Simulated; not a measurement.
BiTeI (P3m1) from a database of computed structures (r2SCAN+rVV10 geometry), in the program:

```cif
data_structure
_symmetry_space_group_name_H-M 'P3m1'
_symmetry_Int_Tables_number 156
_cell_length_a 4.3593
_cell_length_b 4.3593
_cell_length_c 6.9930
_cell_angle_alpha 90.000
_cell_angle_beta 90.000
_cell_angle_gamma 120.000
_cell_volume 115.09
loop_
_atom_site_label
_atom_site_type_symbol
_atom_site_symmetry_multiplicity
_atom_site_Wyckoff_symbol
_atom_site_fract_x
_atom_site_fract_y
_atom_site_fract_z
_atom_site_occupancy
Bi1 Bi 1 a 0.00000 0.00000 0.92059 1
Te1 Te 1 c 0.66667 0.33333 0.67760 1
I1 I 1 b 0.33333 0.66667 0.22112 1
```

G0W0@r2SCAN with 852 empty bands, a screening cutoff of 220 eV and a 6×6×4 mesh (PAW, contour deformation) gives 1.876 eV over the mesh points, from an r2SCAN gap of 1.511 eV; it sums over 876 bands with 845 plane waves in the screening and a wave cutoff of 500 eV. G0W0 values are finite-basis, finite-mesh values. No spin polarisation and no zero-point or thermal motion.

(1) Estimate the gap with empty bands 343, screening cutoff 120 eV.

(2) Another run gave a Kohn-Sham gap of 1.511 eV and a G0W0 gap of 1.888 eV, summing over 1590 bands with 1387 plane waves in the screening and a wave cutoff of 500 eV. What was changed?

(3) Estimate the gap with starting point HSE06.

(4) Estimate the gap with frequency model Godby-Needs pole.

## Answers

(1) 1.831 eV (-0.045 eV), from a Kohn-Sham gap of 1.511 eV.

(2) Empty bands 1566, screening cutoff 300 eV. The counts of bands and plane waves show it.

(3) 1.961 eV (+0.085 eV), from a Kohn-Sham gap of 1.715 eV.

(4) 1.854 eV (-0.022 eV), from a Kohn-Sham gap of 1.511 eV.

Spin-orbit coupling is left out; in compounds of Pb, Bi, Tl or Hg it can lower a gap by up to about 1 eV, split its edges or invert the bands.

Timing: 5 timed runs behind this (inputs of 3 atoms) took 2.1 to 12 min of wall time each (median 3.9 min), on one NVIDIA H100 GPU, with 4 threads of AMD EPYC 7R13 (Zen 3). The hosts were shared, so the times are rough. The program was a development build.
